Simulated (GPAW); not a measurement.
Runs of GPAW 26.7.0 on Al3Cu2. Symmetry: P-3m1, No. 164, trigonal system. Conventional cell: a = 4.092 Å, b = 4.092 Å, c = 4.993 Å, α = 90.00°, β = 90.00°, γ = 120.00°. Cu (site symmetry 3m) is surrounded by 8 Al at 2.44 to 2.55 Å. Al (site symmetry 3m) has 5 Cu at 2.44 to 2.55 Å and 3 Al at 2.80 Å as nearest neighbours. Al (site symmetry -3m) has 6 Cu at 2.49 Å as nearest neighbours. The cell comes from a database or a generator and needn't be the stable form of this composition.

| level | gap on the mesh (eV) | pressure (GPa) | relaxed volume (Å³/atom) | largest force (eV/Å) |
| --- | --- | --- | --- | --- |
| PBEsol+D3(BJ)+ATM | none | 0.0 | 14.15 | - |
| PBEsol+D3(BJ) | none | 0.0 | 14.06 | 0.01 |
| PBEsol+D4 | none | 0.1 | (a) | 0.01 |
| PBEsol+D3 | none | 0.0 | (b) | 0.01 |
| PBEsol | none | -0.1 | 14.61 | 0.02 |

Alike in all rows: task relaxation of cell and atoms; potentials or basis PAW data sets generated in the run's folder for this functional, pw; no spin polarisation; cell relaxed; k mesh 6 × 6 × 4; cutoff (eV) 600; smearing fermi-dirac 0.05 eV.

**Question.** Estimate the missing entries.

**Answer.** (a) 14.28; (b) 14.17.

Caveats: with this Cu data set, volumes or pressures lay over 1.5 % or 2 GPa off other programs in two to four cells of ten; the real-space grid changes only in steps as the cell moves; pairwise dispersion overbinds metals, which lowers pressure and volume (some runs).

A gap of «none» marks a metal or a gap under the smearing width.

Cost: 5 timed runs behind this (inputs of 5 atoms) took 2.8 to 3.4 min of wall time each (median 2.9 min), on one thread of Arm Neoverse V2. For example: PBEsol+D3(BJ) cell relaxation, 2.8 min; PBEsol+D3 cell relaxation, 2.9 min; PBEsol cell relaxation, 2.9 min; PBEsol+D4 cell relaxation, 3.4 min. This isn't a like-for-like benchmark. The hosts were shared with other jobs.
